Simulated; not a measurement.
## NbAl3: the effect of functional

NbAl3:

```
Nb Al
1.0
    -1.94221    1.94221    4.34894
     1.94221   -1.94221    4.34894
     1.94221    1.94221   -4.34894
Nb Al
1 3
Cartesian
  0.0000 0.0000 0.0000
  1.9422 0.0000 2.1745
  0.0000 1.9422 2.1745
  0.0000 0.0000 4.3489
```

The cell comes from a database or a generator and needn't be the stable form of this composition.

The cell isn't the ideal one: volume scaled by 1.04.

Alike in all runs:

```yaml
Program: an electronic-structure code
Task: single point
Potentials_or_basis: built-in PAW
k_mesh: 10 × 10 × 10
Occupations: fermi-dirac, width 0.05 eV
Spin: no spin polarisation
```

| functional | cutoff | pressure (GPa) |
| --- | --- | --- |
| LDA | 420 eV (not typed: the program's choice for these potentials) | -8.4 |
| PBEsol | 420 eV (not typed: the program's choice for these potentials) | -5.7 |
| r2SCAN | 500 eV (not typed: the program's choice for these potentials) | ? |

Question: What does the run with functional r2SCAN give?

Answer: Pressure -5.0 GPa.

Caveats: the PAW data sets come from PBE, with cores solved anew for the run's functional, which leaves a small shift of forces and pressure.

Wall times with 4 atoms in the input: LDA single point, 5.3 s; PBEsol single point, 7.3 s; r2SCAN single point, 13 s. They ran on one thread of Intel Xeon at 2.3 GHz. Each time covers all that its run computed. The hosts were shared, so the times are rough. The program was a development build.
